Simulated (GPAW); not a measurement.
Crystal: Ni.

```
Ni
1.0
     2.80385    0.00000    0.00000
     0.00000    2.80385    0.00000
     0.00000    0.00000    2.80385
Ni
2
Direct
  0.00000 0.00000 0.00000
  0.50000 0.50000 0.50000
```

This isn't the form of Ni at room conditions, which is fcc.

The cell isn't the ideal one: volume scaled by 1.04.

```yaml
Program: GPAW 26.7.0
Task: relaxation of cell and atoms
Functional: LDA
Potentials_or_basis: PAW data sets generated in the run's folder for this functional
Cutoff: 600 eV
Basis: pw
k_mesh: 5 × 5 × 5
Occupations: fermi-dirac, width 0.05 eV
Spin: collinear spin, random start
Starting_moments: "[0.83, -0.38] μB"
```

At the start: pressure -17.8 GPa; volume 11.02 Å³/atom.

Question: Where does the relaxation end?

Answer: Over 5 steps the energy falls by 55.8 meV/atom and the volume is 10.12 Å³/atom (-8.2 %); space group Im-3m (No. 229, to 0.05 Å); moment 0.00 μB per cell.

The path:
| step | energy change (eV) | largest force (eV/Å) | pressure (GPa) | volume (Å³) |
| --- | --- | --- | --- | --- |
| 1 | 0.0000 | 0.0000 | -17.83 | 22.04 |
| 2 | -0.0567 | 0.0000 | -13.16 | 21.47 |
| 3 | -0.1106 | 0.0000 | 2.22 | 20.08 |
| 4 | -0.1116 | 0.0000 | -0.19 | 20.26 |
| 5 | -0.1116 | 0.0000 | -0.01 | 20.25 |

Final structure:
```
Ni
1.0
     2.72548    0.00000    0.00000
     0.00000    2.72548    0.00000
     0.00000    0.00000    2.72548
Ni
2
Cartesian
  0.0000 0.0000 0.0000
  1.3627 1.3627 1.3627
```

Caveat: the k mesh is coarse (spacing up to 0.45 Å⁻¹), so the values aren't converged; each step starts from the last one's moments, so a moment once lost doesn't come back; the stock nickel data set gives pressures a few GPa off other programs; the real-space grid changes only in steps as the cell moves.

Time and hardware: the LDA cell relaxation behind this (2 atoms in its input) needed 47 s of wall time on one thread of Arm Neoverse V2. The host was shared with other jobs.
